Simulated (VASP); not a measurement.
# SrSi3Au (I4mm) in VASP: a series of runs, part 2 of 2

VASP 6.6.1. The steps go on from the part before.

### Step 3. Single point, PBEsol

File run.py:

```python
from ase.calculators.vasp import Vasp
from ase.dft.bandgap import bandgap
from ase.io import read

atoms = read('SrSi3Au.xyz')
calc = Vasp(
    directory='calc',
    xc='pbesol',
    pp='PBE',
    setups='recommended',
    prec='Accurate',
    encut=520,
    ediff=1e-06,
    ismear=0,
    sigma=0.05,
    lreal=False,
    lasph=True,
    nelm=60,
    algo='Normal',
    isif=2,
    lwave=False,
    lcharg=True,
    lelf=True,
    lvhar=True,
    kpts=[9, 9, 9],
    gamma=True,
)
atoms.calc = calc

print('energy (eV):', atoms.get_potential_energy())
print('free energy (eV):', atoms.get_potential_energy(force_consistent=True))
print('forces (eV/A):')
print(atoms.get_forces())
print('stress (eV/A^3, Voigt):', atoms.get_stress())
print('Fermi level (eV):', calc.get_fermi_level())
gap, top, bottom = bandgap(calc)
print('band gap (eV):', gap, 'from (spin, k, band)', top, 'to', bottom)
```

File SrSi3Au.xyz:

```xyz
5
Lattice="-2.2138102000 2.2138102000 4.9548504900 2.2138102000 -2.2138102000 4.9548504900 2.2138102000 2.2138102000 -4.9548504900" Properties=species:S:1:pos:R:3 pbc="T T T"
Au     0.0000000000      0.0000000000      6.2751778242
Sr     0.0000000000      0.0000000000      9.9005036874
Si     0.0000000000      2.2138102000      2.5351724419
Si     2.2138102000      0.0000000000      2.5351724419
Si     0.0000000000      0.0000000000      3.7512043354
```

Potentials or basis: VASP PAW PBE potentials, release 64 (Au, Sr_sv, Si).

On the command line:

```
$ python run.py
```

Output:

```text
energy (eV): -25.22706162
free energy (eV): -25.22829332
forces (eV/A):
[[ 0.          0.         -0.00992507]
 [ 0.          0.          0.00868157]
 [ 0.         -0.         -0.10071518]
 [-0.          0.         -0.10071518]
 [-0.         -0.          0.20267386]]
stress (eV/A^3, Voigt): [ 0.01312164  0.01312164  0.00971127 -0.         -0.         -0.        ]
Fermi level (eV): 7.16617782
band gap (eV): 0.0 from (spin, k, band) (None, None, None) to (None, None, None)
```

OUTCAR:

```text
ENCUT = 520.000000
   EDIFF = 1.00e-06
   GGA = PS
   PREC = Accurate
   ISIF = 2
   ISMEAR = 0
   NELM = 60
   LASPH = .TRUE.
   LREAL = .FALSE.

 ion  position               nearest neighbor table
   1  0.633  0.633  0.000-   5 2.52   3 2.53   4 2.53   3 2.53   4 2.53   2 3.40   2 3.40   2 3.40
                             2 3.40   2 3.63
   2  0.999  0.999  0.000-   3 3.27   4 3.27   3 3.27   4 3.27   5 3.35   5 3.35   5 3.35   5 3.35
                             3 3.37   3 3.37   4 3.37   4 3.37   1 3.40   1 3.40   1 3.40   1 3.40
   3  0.756  0.256  0.500-   1 2.53   1 2.53   5 2.53   5 2.53   4 3.13   4 3.13   4 3.13   4 3.13
                             2 3.27   2 3.27   2 3.37   2 3.37
   4  0.256  0.756  0.500-   1 2.53   1 2.53   5 2.53   5 2.53   3 3.13   3 3.13   3 3.13   3 3.13
                             2 3.27   2 3.27   2 3.37   2 3.37
   5  0.379  0.379  0.000-   1 2.52   3 2.53   4 2.53   4 2.53   3 2.53   2 3.35   2 3.35   2 3.35
                             2 3.35   2 3.76

  LATTYP: Found a body centered tetragonal cell.
 ALAT       =     4.4276204000
 C/A-ratio  =     2.2381550550

  Lattice vectors:

 A1 = (  -2.2138102000,   2.2138102000,   4.9548504900)
 A2 = (   2.2138102000,  -2.2138102000,   4.9548504900)
[... 187 lines left out ...]
 cond. band min:       7.1850251697   @ k =   0.1111   0.0000  -0.0000
 fundamental gap:      0.0279266462
 Fermi energy:         7.1661778209

 k-point     1 :       0.0000    0.0000    0.0000
  band No.  band energies     occupation
      1     -28.0941      2.00000
      2     -10.2839      2.00000
      3     -10.1510      2.00000
      4     -10.1510      2.00000
      5      -4.7898      2.00000
      6      -0.2805      2.00000
[... 541 lines left out ...]
     19      10.2613      0.00000
     20      10.6485      0.00000

 [... further k-points ...]

------------------------ aborting loop because EDIFF is reached ----------------------------------------

  FORCE on cell =-STRESS in cart. coord.  units (eV):
  Direction    XX          YY          ZZ          XY          YZ          ZX
  --------------------------------------------------------------------------------------
  -------------------------------------------------------------------------------------
  Total       -1.2745571     -1.2745571     -0.9432944      0.0000000     -0.0000000      0.0000000
  in kB      -21.0231873    -21.0231873    -15.5591734      0.0000000     -0.0000000      0.0000000
  external PRESSURE =     -19.2018494 kB  Pullay stress =       0.0000000 kB

 VOLUME and BASIS-vectors are now :
 -----------------------------------------------------------------------------
  energy-cutoff  :      520.00
  volume of cell :       97.13
      direct lattice vectors                 reciprocal lattice vectors
    -2.213810200  2.213810200  4.954850490     0.000000000  0.225854954  0.100911218
     2.213810200 -2.213810200  4.954850490     0.225854954  0.000000000  0.100911218
     2.213810200  2.213810200 -4.954850490     0.225854954  0.225854954  0.000000000

 POSITION                                       TOTAL-FORCE (eV/Angst)
 -----------------------------------------------------------------------------------
      0.00000      0.00000      6.27518         0.000000      0.000000     -0.009925
      0.00000      0.00000      9.90050         0.000000      0.000000      0.008682
      0.00000      2.21381      2.53517         0.000000     -0.000000     -0.100715
      2.21381      0.00000      2.53517        -0.000000      0.000000     -0.100715
      0.00000      0.00000      3.75120        -0.000000     -0.000000      0.202674
 -----------------------------------------------------------------------------------
    total drift:                                0.000000      0.000000      0.000020

  FREE ENERGIE OF THE ION-ELECTRON SYSTEM (eV)
  ---------------------------------------------------
  free  energy   TOTEN  =       -25.2282933235 eV

  energy  without entropy=      -25.2258299258  energy(sigma->0) =      -25.22706162
```

INCAR:

```text
ENCUT = 520.000000
SIGMA = 0.050000
EDIFF = 1.00e-06
ALGO = Normal
GGA = PS
PREC = Accurate
ISIF = 2
ISMEAR = 0
NELM = 60
LASPH = .TRUE.
LCHARG = .TRUE.
LELF = .TRUE.
LVHAR = .TRUE.
LWAVE = .FALSE.
LREAL = .FALSE.
```

Run time: 5.7 min. Hardware: 1 thread of Intel Xeon Platinum 8175M at 2.50GHz (Skylake/Cascade Lake), shared host; peak memory 0.43 GiB.

Results:

```yaml
Free_energy: -25.2283 eV
Pressure: -1.9 GPa
Largest_force: 0.203 eV/Å
Band_gap_on_the_k_mesh: none (metal or under the smearing width)
```

Forces in eV/Å, atoms in the order of the input:
```
Au   0.000  0.000 -0.010
Sr   0.000  0.000  0.009
Si   0.000  0.000 -0.101
Si   0.000  0.000 -0.101
Si   0.000  0.000  0.203
```

Levels at points of the mesh, in eV from the Fermi level:
```csv
k point,band 13,band 14,band 15,band 16,band 17,band 18,band 19,band 20
"(0.00, 0.00, 0.00)",-3.84,-3.23,-3.23,-0.20,0.02,0.02,0.45,3.56
```

Caveat: the PAW data sets were made with another functional, which shifts forces and pressure a little. Spin-orbit coupling is left out, which matters for the levels of Au.
